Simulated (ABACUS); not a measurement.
Crystal: InP.

```
In P
1.0
     4.16811    0.00000    0.00000
    -2.08406    3.60969    0.00000
     0.00000    0.00000    6.83999
In P
2 2
Direct
  0.33333 0.66667 0.00020
  0.66667 0.33333 0.50020
  0.33333 0.66667 0.37480
  0.66667 0.33333 0.87480
```

Measurements of this composition are mostly on another form, of space group No. 216.

A run of ABACUS 3.10.1 on this cell left the log below. Logs are shortened: lines on timing, memory, paths and dates and some standing lists are left out, and cuts for length are marked.

```text
ABACUS v3.10.1

               Atomic-orbital Based Ab-initio Computation at UStc

 ------------------------------------------------------------------------------------

 READING GENERAL INFORMATION
                           global_out_dir = OUT.InP/
                           global_in_card = INPUT
                               pseudo_dir = ./
                              orbital_dir =
                                    DSIZE = 4
                                    GSIZE = 1

 READING UNITCELL INFORMATION
                                    ntype = 2
                  lattice constant (Bohr) = 1.88973
              lattice constant (Angstrom) = 1

 READING ATOM TYPE 1
                               atom label = In
                      L=0, number of zeta = 1
                      L=1, number of zeta = 1
                      L=2, number of zeta = 1
             number of atom for this type = 2

 READING ATOM TYPE 2
                               atom label = P
                      L=0, number of zeta = 1
                      L=1, number of zeta = 1
                      L=2, number of zeta = 1
             number of atom for this type = 2

                        TOTAL ATOM NUMBER = 4
DIRECT COORDINATES
    atom                   x                   y                   z     mag                  vx                  vy                  vz
taud_In1            0.3333333333        0.6666666667        0.0001962500  0.0000        0.0000000000        0.0000000000        0.0000000000
taud_In2            0.6666666667        0.3333333333        0.5001962500  0.0000        0.0000000000        0.0000000000        0.0000000000
taud_P1            0.3333333333        0.6666666667        0.3748047500  0.0000        0.0000000000        0.0000000000        0.0000000000
taud_P2            0.6666666667        0.3333333333        0.8748047500  0.0000        0.0000000000        0.0000000000        0.0000000000

                          Volume (Bohr^3) = 694.482
                             Volume (A^3) = 102.912

[... 237 lines left out ...]
     Energy           Rydberg                 eV
----------------------------------------------------------
 E_KohnSham     -825.4714247654      -11231.1149129879
 E_Harris       -832.8802359467      -11331.9169604596
 E_Fermi        0.5758964252         7.8354728406
----------------------------------------------------------
[... 75 lines left out ...]
 Density error is 8.98372340677e-09
                          Error Threshold = 1.48089058506e-10
----------------------------------------------------------
     Energy           Rydberg                 eV
----------------------------------------------------------
 E_KohnSham     -825.5431982572      -11232.0914414414
 E_KS(sigma->0) -825.5431965842      -11232.0914186789
 E_Harris       -825.5453247550      -11232.1203739286
 E_band         -94.0657271391       -1279.8298756050
 E_one_elec     -592.4068153612      -8060.1082229468
 E_Hartree      300.2736523035       4085.4326305979
 E_xc           -120.5355081864      -1639.9697226603
 E_Ewald        -412.8745236670      -5617.4460809071
 E_entropy(-TS) -0.0000033460        -0.0000455250
 E_descf        0.0000000000         0.0000000000
 E_exx          0.0000000000         0.0000000000
 E_Fermi        0.6174870152         8.4013418474
----------------------------------------------------------

 charge density convergence is achieved
 final etot is -11232.091441 eV
 EFERMI = 8.4013418474 eV

 STATE ENERGY(eV) AND OCCUPATIONS    NSPIN == 1
 1/3 kpoint (Cartesian) = 0.0000 0.0000 0.0000 (8677 pws)
       1       -106.999      0.0266667
       2       -106.999      0.0266667
       3       -65.4763      0.0266667
       4       -65.4761      0.0266667
       5       -65.4747      0.0266667
       6       -65.4747      0.0266667
[... 92 lines left out ...]
      31        13.1676    6.38210e-43
      32        14.3907    1.51674e-53

------------------------------------------------------------------------------------------
 TOTAL-FORCE (eV/Angstrom)
------------------------------------------------------------------------------------------
                       In1         0.0000000000         0.0000000000         0.0074915985
                       In2         0.0000000000         0.0000000000         0.0074915985
                        P1         0.0000000000         0.0000000000        -0.0074915985
                        P2         0.0000000000         0.0000000000        -0.0074915985
------------------------------------------------------------------------------------------

----------------------------------------------------------------
 TOTAL-STRESS (KBAR)
----------------------------------------------------------------
        18.0298026364        -0.0000000002        -0.0000000000
        -0.0000000002        18.0298026369        -0.0000000000
         0.0000000000        -0.0000000000        16.7454420496
----------------------------------------------------------------
 TOTAL-PRESSURE: 17.601682 KBAR

 --------------------------------------------
 !FINAL_ETOT_IS -11232.0914414413637132 eV
 --------------------------------------------
```

**Question.** Write the input and the command behind it.

**Answer.** Single point with PBE, no spin polarisation. The files as run (others can give the same):

run_abacus.py
```python
"""ABACUS run from a structure file: ASE reads it, the script writes STRU, KPT and INPUT."""
import re
import subprocess
from ase.io import read
from ase.units import Bohr

atoms = read("POSCAR")
atoms = atoms[(-atoms.numbers).argsort(kind="stable")]  # ABACUS lists atoms element by element
pseudo = {'In': 'In.upf', 'P': 'P.upf'}
orbital = {}
magmoms = None
kmesh = [5, 5, 3]
params = {
    'suffix': 'InP',
    'calculation': 'scf',
    'basis_type': 'pw',
    'pseudo_dir': './',
    'symmetry': 1,
    'dft_functional': 'pbe',
    'ecutwfc': 82,
    'pseudo_rcut': 7,
    'nspin': 1,
    'nbands': 32,
    'ks_solver': 'dav',
    'smearing_method': 'fd',
    'smearing_sigma': 0.00367493,
    'scf_thr': 1e-08,
    'scf_nmax': 100,
    'mixing_type': 'broyden',
    'mixing_beta': 0.7,
    'cal_force': 1,
    'cal_stress': 1,
    'kpar': 4,
}

symbols = atoms.get_chemical_symbols()
elements = list(dict.fromkeys(symbols))
lines = ["ATOMIC_SPECIES"] + [f"{e} {atoms.get_masses()[symbols.index(e)]:.4f} {pseudo[e]}" for e in elements]
if orbital:
    lines += ["", "NUMERICAL_ORBITAL"] + [orbital[e] for e in elements]
lines += ["", "LATTICE_CONSTANT", f"{1 / Bohr:.10f}", "", "LATTICE_VECTORS"]
lines += [" ".join(f"{x:.10f}" for x in v) for v in atoms.cell]
lines += ["", "ATOMIC_POSITIONS", "Direct"]
for e in elements:
    lines += ["", e, "0.0", str(symbols.count(e))]
    for i, p in enumerate(atoms.get_scaled_positions(wrap=False)):
        if symbols[i] == e:
            mag = "" if magmoms is None else " mag " + " ".join(str(x) for x in (magmoms[i] if isinstance(magmoms[i], list) else [magmoms[i]]))
            lines.append(" ".join(f"{x:.10f}" for x in p) + " 1 1 1" + mag)
open("STRU", "w").write("\n".join(lines) + "\n")
open("KPT", "w").write("K_POINTS\n0\nGamma\n%d %d %d 0 0 0\n" % tuple(kmesh))
open("INPUT", "w").write("INPUT_PARAMETERS\n" + "".join(f"{k:<20s}{v}\n" for k, v in params.items()))

done = subprocess.run(['mpirun', '-np', '4', 'abacus'])
if done.returncode:
    raise SystemExit(done.returncode)
log = open("OUT.InP/running_scf.log").read()
print("final energy (eV):", re.findall(r"FINAL_ETOT_IS (\S+)", log))
```

POSCAR
```
InP
1.0
    4.1681106533      0.0000000000      0.0000000000
   -2.0840553266      3.6096897115      0.0000000000
    0.0000000000      0.0000000000      6.8399900700
In P
2 2
Direct
    0.3333333333      0.6666666667      0.0001962500
    0.6666666667      0.3333333333      0.5001962500
    0.3333333333      0.6666666667      0.3748047500
    0.6666666667      0.3333333333      0.8748047500
```

Potentials or basis: PseudoDojo NC SR 0.5 PBE stringent, plane waves.
The run is started by
```sh
$ OMP_NUM_THREADS=1 python run_abacus.py > log
```

The PBE single point behind this (4 atoms in its input) took 16 s of wall time on 4 MPI ranks of Intel Xeon Platinum 8488C (Sapphire Rapids). The host was shared with other jobs, which can slow a run.
